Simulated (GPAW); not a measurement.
# NiH2O2 (P-3m1) in GPAW: settings compared

The runs below take NiH2O2 through dielectric tensor, band structure, with LDA, PBEsol.

Program: GPAW 26.7.0. These are calculated values, not measurements. Logs are shortened: lines on timing, memory, paths and dates and some standing lists are left out, and cuts for length are marked. The log counts tension as positive stress, the text compression.

**1. The crystal as given**

The structure is trigonal, space group P-3m1 (No. 164). The conventional cell has a = 3.127 Å, b = 3.127 Å, c = 4.606 Å, α = 90.00°, β = 90.00°, γ = 120.00°. Ni (site symmetry -3m) has 6 O at 2.06 Å as nearest neighbours. O (site symmetry 3m) is surrounded by 1 H at 1.10 Å. Around H (site symmetry 3m) lie 1 O at 1.10 Å.

**2. Dielectric tensor, LDA, collinear spin, ferromagnetic start**

run.py

```python
import numpy as np
from ase import Atoms
from ase.dft.bandgap import bandgap
from ase.io import write
from gpaw import GPAW, PW
from gpaw.response.df import DielectricFunction

atoms = Atoms(['Ni', 'O', 'O', 'H', 'H'],
              cell=[[3.1268, 0.0, 0.0],
                    [-1.5634, 2.7078882326, 0.0],
                    [0.0, 0.0, 4.606]],
              scaled_positions=[[0.0, 0.0, 0.0],
                                [0.6666666667, 0.3333333333, 0.7847],
                                [0.3333333333, 0.6666666667, 0.2153],
                                [0.6666666667, 0.3333333333, 0.5463],
                                [0.3333333333, 0.6666666667, 0.4537]],
              pbc=True)
atoms.set_initial_magnetic_moments([2.0, 0.0, 0.0, 0.0, 0.0])

calc = GPAW(mode=PW(600),
            xc='LDA',
            kpts={'size': (8, 8, 5), 'gamma': True},
            occupations={'name': 'fermi-dirac', 'width': 0.001},
            nbands=30,
            convergence={'density': 0.0001},
            maxiter=150,
            txt='gpaw.txt')
atoms.calc = calc
energy = atoms.get_potential_energy()
calc.write('gs.gpw')
write('result.traj', atoms)
print(f'Energy: {energy:.6f} eV')
print('Moments:', calc.get_magnetic_moments().round(3))
print('Fermi level:', round(calc.get_fermi_level(), 4), 'eV')
print(f'Gap: {bandgap(calc)[0]:.4f} eV, direct: {bandgap(calc, direct=True)[0]:.4f} eV')

for size in [(9, 9, 5), (12, 12, 7)]:
    name = 'x'.join(str(n) for n in size)
    dense = calc.fixed_density(kpts={'size': size, 'gamma': True},
                               nbands=61, convergence={'bands': 55, 'eigenstates': 1e-7},
                               update_fermi_level=True, txt=f'dense-{name}.txt')
    dense.write(f'{name}.gpw', mode='all')
    df = DielectricFunction(f'{name}.gpw', frequencies=np.array([0.0]), hilbert=False, eta=0.001,
                            ecut=80, nbands=55, intraband=False, txt=f'df-{name}.txt')
    for xc in ['RPA']:
        for direction in ['x', 'y', 'z', [0, 1, 1], [1, 0, 1], [1, 1, 0]]:
            e0, e = df.get_macroscopic_dielectric_constant(xc=xc, direction=direction)
            print(f'{name} {xc} {direction}: {e0:.4f} without, {e:.4f} with local fields')
```

Potentials or basis: the program's PAW data sets (release 1.2.1) made for this functional, pw.

Command:

```bash
$ OMP_NUM_THREADS=1 python run.py
```

gpaw.txt:

```text
__  _  _
 | _ |_)|_||  |
 |__||  | ||/\| - 26.7.0

Input parameters:
  mode=PW(ecut=600.0),
  convergence={'density': 0.0001},
  kpts=MonkhorstPack(size=(8, 8, 5), gamma=True),
  maxiter=150,
  nbands=30,
  occupations=Occupations(name='fermi-dirac', width=0.001),
  xc=XC(name='LDA')

Diagonalizing LCAO Hamiltonian
Converting LCAO to pw mode

            O

         H  H
         O

       Ni

Atoms  # Å, Bohr magnetons
|   | symbol |         x |        y |        z |    initial magnetic moments |
|---|--------|-----------|----------|----------|-----------------------------|
| 0 |     Ni |  0.000000 | 0.000000 | 0.000000 | ( 0.0000,  0.0000,  2.0000) |
| 1 |      O |  1.563400 | 0.902629 | 3.614328 | ( 0.0000,  0.0000,  0.0000) |
| 2 |      O | -0.000000 | 1.805259 | 0.991672 | ( 0.0000,  0.0000,  0.0000) |
| 3 |      H |  1.563400 | 0.902629 | 2.516258 | ( 0.0000,  0.0000,  0.0000) |
| 4 |      H | -0.000000 | 1.805259 | 2.089742 | ( 0.0000,  0.0000,  0.0000) |

Unit cell  # Å
| periodic |         x |        y |        z |  lengths |     angles |
|----------|-----------|----------|----------|----------|------------|
|      yes |  3.126800 | 0.000000 | 0.000000 | 3.126800 |  90.000000 |
|      yes | -1.563400 | 2.707888 | 0.000000 | 3.126800 |  90.000000 |
|      yes |  0.000000 | 0.000000 | 4.606000 | 4.606000 | 120.000000 |

Number of symmetries: 12
Symmetry operations  # r_c * U_cc + t_c -> r_c
|    | kind |            matrix            |
|----|------|------------------------------|
|  0 |  σ   |  1, 1, 0,  0,-1, 0,  0, 0, 1 |
|  1 |  S6  |  1, 1, 0, -1, 0, 0,  0, 0,-1 |
|  2 |  E   |  1, 0, 0,  0, 1, 0,  0, 0, 1 |
|  3 |  C2  |  1, 0, 0, -1,-1, 0,  0, 0,-1 |
|  4 |  C2  |  0, 1, 0,  1, 0, 0,  0, 0,-1 |
|  5 |  C3  |  0, 1, 0, -1,-1, 0,  0, 0, 1 |
|  6 |  S6  |  0,-1, 0,  1, 1, 0,  0, 0,-1 |
|  7 |  σ   |  0,-1, 0, -1, 0, 0,  0, 0, 1 |
|  8 |  σ   | -1, 0, 0,  1, 1, 0,  0, 0, 1 |
|  9 |  i   | -1, 0, 0,  0,-1, 0,  0, 0,-1 |
| 10 |  C3  | -1,-1, 0,  1, 0, 0,  0, 0, 1 |
| 11 |  C2  | -1,-1, 0,  0, 1, 0,  0, 0,-1 |

BZ-sampling:
  Number of BZ points: 320
  Number of IBZ points: 40

  Monkhorst-Pack size: [8, 8, 5]
  Monkhorst-Pack shift: [0.0625, 0.0625, 0.0]

K-points  # in reciprocal-cell coordinates
|     |                                coordinates |     weight |
|-----|--------------------------------------------|------------|
|   0 | (  0.00000000,   0.00000000,   0.00000000) | 0.00312500 |
|   1 | (  0.00000000,   0.00000000,   0.20000000) | 0.00625000 |
|   2 | (  0.00000000,   0.00000000,   0.40000000) | 0.00625000 |
|   3 | (  0.12500000,   0.00000000,  -0.40000000) | 0.01875000 |
|   4 | (  0.12500000,   0.00000000,  -0.20000000) | 0.01875000 |
|   5 | (  0.12500000,   0.00000000,   0.00000000) | 0.01875000 |
|   6 | (  0.12500000,   0.00000000,   0.20000000) | 0.01875000 |
|   7 | (  0.12500000,   0.00000000,   0.40000000) | 0.01875000 |
|   8 | (  0.25000000,  -0.12500000,   0.00000000) | 0.01875000 |
|   9 | (  0.25000000,  -0.12500000,   0.20000000) | 0.03750000 |
| ... |                                            |            |
|  39 | (  0.50000000,   0.50000000,   0.40000000) | 0.01875000 |

Plane wave coefficients: 1328
Cutoff: 600.0 eV

Spin-components: 2 (collinear spins)
Bands:           30
Projectors:      22
Spin-degeneracy: 1
Datatype:        complex128

Parallelization:
  kpt:    1
  domain: 1
  band:   1

Density:
  Valence electrons: 30.0
  Components: 2
  Grid points: [18 18 27]
  Charge: 0.0  # |e|

Potential:
  Grid points: [18 18 27]

species:
  Ni:
    name:    Nickel
    Z:       28.0
    valence: 16
    core:    12
    charge:  0.0  # [|e|]
    compensation charges:
      type: gauss
      rc: 0.36  # [Å]
      lmax: 2
    cutoffs:
      filter: 2.14  # [Å]
      core: 1.98  # [Å]
    projectors
    | kind |    occ | energy [eV] | rcut [Å] |
    |------|--------|-------------|----------|
    |   4s |  2.000 |      -5.858 |    1.164 |
    |   3p |  6.000 |     -71.266 |    1.207 |
    |   4p |  0.000 |      -1.338 |    1.207 |
[... 3 lines left out ...]

    Using partial waves for Ni as LCAO basis

  O:
    name:    Oxygen
    Z:       8.0
    valence: 6
    core:    2
    charge:  0.0  # [|e|]
    compensation charges:
      type: gauss
      rc: 0.21  # [Å]
      lmax: 2
    cutoffs:
      filter: 1.17  # [Å]
      core: 0.83  # [Å]
    projectors
    | kind |    occ | energy [eV] | rcut [Å] |
    |------|--------|-------------|----------|
    |   2s |  2.000 |     -23.752 |    0.688 |
    |   2p |  4.000 |      -9.195 |    0.598 |
    |    s |        |       3.459 |    0.688 |
    |    p |        |      18.016 |    0.598 |
    |    d |        |       0.000 |    0.619 |

    Using partial waves for O as LCAO basis

  H:
    name:    Hydrogen
    Z:       1.0
    valence: 1
    core:    0
    charge:  0.0  # [|e|]
    compensation charges:
      type: gauss
      rc: 0.15  # [Å]
      lmax: 2
    cutoffs:
      filter: 0.85  # [Å]
      core: 0.53  # [Å]
    projectors
    | kind |    occ | energy [eV] | rcut [Å] |
    |------|--------|-------------|----------|
    |   1s |  1.000 |      -6.353 |    0.476 |
    |    s |        |      20.858 |    0.476 |
    |    p |        |       0.000 |    0.476 |

    Using partial waves for H as LCAO basis

Reference energy: -45380.669923  # eV

eigensolver:
  PPCG
  Converge bands: occupied
  niter=2

density mixing:
  MSR1-Mixer
  Pratt-step length: 0.05
  Maximum mixing coefficient: 0.75
  Old densities: 10
  SVD Regularization: 0.005
  Good broyden scale: 1.0
  Trust region scale: 1.0
  Backstep threshold: 4.0
  History deletion threshold: 6.0
  Fourier metric: weight=20.0, sigma=0.015

occupation numbers:
  Fermi-Dirac:
    width: 0.0010  # eV

poisson solver:
  ecut: 4800.0  # eV

xc functional:
  name: None

convergence criteria:
- Maximum integral of absolute [dens]ity change: 0.0001 electrons / valence electron
- Maximum [total energy] change in last 3 cyles: 0.0005 eV / valence electron
- Maximum integral of absolute [eigenst]ate change: 4e-08 eV^2 / valence electron
maximum number of iterations: 150

SCF iterations
|iter     | |      energy | eigst |  dens |  magmom |
|---------|-|-------------|-------|-------|---------|
|iter:   1| |  -32.104582 | +0.13 |       |  +2.0006|
|iter:   2| |  -31.654699 | -1.98 | -0.93 |  +2.0006|
|iter:   3| |  -30.541743 | -1.94 | -0.98 |  +2.0003|
|iter:   4| |  -30.573409 | -2.93 | -1.49 |  +2.0001|
|iter:   5| |  -30.584011 | -3.05 | -1.66 |  +2.0001|
|iter:   6| |  -30.567347 | -3.44 | -1.95 |  +2.0000|
|iter:   7| |  -30.567668 | -5.33 | -2.67 |  +2.0000|
|iter:   8| |  -30.567747c| -5.61 | -2.97 |  +2.0000|
|iter:   9| |  -30.567751c| -7.41c| -3.78 |  +2.0000|
|iter:  10| |  -30.567752c| -8.28c| -4.18c|  +2.0000|

Converged in 10 steps
Energy contributions relative to reference atoms: (reference = -45380.669923)

Energy contributions:
  Kinetic:          26.031379
  Coulomb:         -26.585450
  Zero:              0.303928
  External:          0.000000
  Xc:              -30.317609
  Entropy:          -0.000000
  Spinorbit:         0.000000
  ----------------------------
  Free energy:     -30.567752
  Extrapolated:    -30.567752

dipole moment: (-3.177825, -5.504154, -9.362327)  # |e|*Ang

Total magnetic moment: (0.000000, 0.000000, 2.000000)

Local magnetic moments
|        x |        y |        z |
|----------|----------|----------|
| 0.000000 | 0.000000 | 1.569835 |  # Ni   0
| 0.000000 | 0.000000 | 0.144585 |  # O    1
| 0.000000 | 0.000000 | 0.144585 |  # O    2
| 0.000000 | 0.000000 | 0.001476 |  # H    3
| 0.000000 | 0.000000 | 0.001476 |  # H    4

Fermi level: 4.324
Eigenvalues  # (at kpt = [0.000, 0.000, 0.000])
| band index |      eig [eV] | occ [0-1] |      eig [eV] | occ [0-1] |
|------------|---------------|-----------|---------------|-----------|
|          0 |       -60.017 |     1.000 |       -58.153 |     1.000 |
|        ... |               |           |               |           |
|          7 |        -1.344 |     1.000 |        -0.483 |     1.000 |
|          8 |        -1.041 |     1.000 |        -0.483 |     1.000 |
|          9 |         1.230 |     1.000 |         1.611 |     1.000 |
|         10 |         1.230 |     1.000 |         1.611 |     1.000 |
|         11 |         2.040 |     1.000 |         3.305 |     1.000 |
|         12 |         2.041 |     1.000 |         3.320 |     1.000 |
[... 8 lines left out ...]
|         21 |        18.182 |     0.000 |        18.390 |     0.000 |
|         22 |        18.937 |     0.000 |        19.115 |     0.000 |
|        ... |               |           |               |           |
|         29 |        24.635 |     0.000 |        24.648 |     0.000 |

Gap: 0.531 eV
Transition (v -> c):
  (s=0, k=2, n=15, [0.00, 0.00, 0.40]) -> (s=1, k=11, n=14, [0.25, 0.00, -0.40])
Direct/indirect transitions are different
Direct gap: 0.821 eV
Transition at: (s=0->1, k=22, n=15, [0.38, 0.00, -0.20])
# Writing to gs.gpw (mode='')
```

stdout:

```text
Energy: -30.567752 eV
Moments: [1.57e+00 1.45e-01 1.45e-01 1.00e-03 1.00e-03]
Fermi level: 4.3241 eV
Gap: 0.5314 eV, direct: 0.8207 eV
9x9x5 RPA x: 5.9365 without, 5.8322 with local fields
9x9x5 RPA y: 5.9365 without, 5.8322 with local fields
9x9x5 RPA z: 5.3712 without, 4.9630 with local fields
9x9x5 RPA [0, 1, 1]: 5.6539 without, 5.3976 with local fields
9x9x5 RPA [1, 0, 1]: 5.6539 without, 5.3976 with local fields
9x9x5 RPA [1, 1, 0]: 5.9365 without, 5.8322 with local fields
12x12x7 RPA x: 5.9307 without, 5.8264 with local fields
12x12x7 RPA y: 5.9307 without, 5.8264 with local fields
12x12x7 RPA z: 5.3757 without, 4.9675 with local fields
12x12x7 RPA [0, 1, 1]: 5.6532 without, 5.3969 with local fields
12x12x7 RPA [1, 0, 1]: 5.6532 without, 5.3969 with local fields
12x12x7 RPA [1, 1, 0]: 5.9307 without, 5.8264 with local fields
```

df-9x9x5.txt:

```text
FrequencyGridDescriptor(from 0.000 to 0.000 eV, 1 points)
FrequencyGridDescriptor(from 0.000 to 0.000 eV, 1 points)

Calculating chi0 body with:
    Ground state adapter containing:
    Number of spins: 2
    Number of kpoints: 405
    Number of irreducible kpoints: 50
    Number of completely occupied states: 14
    Number of partially occupied states: 16

    Linear response parametrization:
    q_c: [0.0, 0.0, 0.0]
    Number of frequency points: 1
    Planewave cutoff: 80.0
    Number of bands: 55
    Number of planewaves: 55
    Broadening (eta): 0.001

Integrating chi0 body.

Symmetries of q_c:
    Direct symmetries (Uq -> q): 12
    Indirect symmetries (TUq -> q): 0
In total 12 allowed symmetries.

Integral kind: response function

Calculating chi0 optical extensions with:
    Ground state adapter containing:
    Number of spins: 2
    Number of kpoints: 405
    Number of irreducible kpoints: 50
    Number of completely occupied states: 14
    Number of partially occupied states: 16

    Linear response parametrization:
    Number of frequency points: 1
    Planewave cutoff: 80.0
    Number of bands: 55
    Number of planewaves: 55
    Broadening (eta): 0.001
Integrating chi0 head and wings.

Symmetries of q_c:
    Direct symmetries (Uq -> q): 12
    Indirect symmetries (TUq -> q): 0
In total 12 allowed symmetries.

Integral kind: response function wings

Finished calculating chi0
```

Wall time 10 min (1 thread of Arm Neoverse V2, shared host); peak memory 0.86 GiB.

What came out:

```yaml
Free_energy: -30.5678 eV
Band_gap_on_the_k_mesh: 0.53 eV, indirect (least direct gap 0.82 eV)
Net_moment: 2.00 μB per cell
Site_moments: Ni +1.57; O +0.14; H +0.00 μB
Electronic_dielectric_tensor_diagonal: 5.83, 5.83, 4.97
```

Electronic dielectric tensor:
```
5.83 0.00 0.00
0.00 5.83 0.00
0.00 0.00 4.97
```

Caveat: the gap is small at this level, which inflates the dielectric constant; the long-wavelength limit can be off by several per cent where d states take part; an odd mesh through Γ misses points on the zone boundary, where band edges often lie; a cell with one magnetic atom can't hold antiferromagnetic order, which such compounds often take.

[end of part 1 of 2]
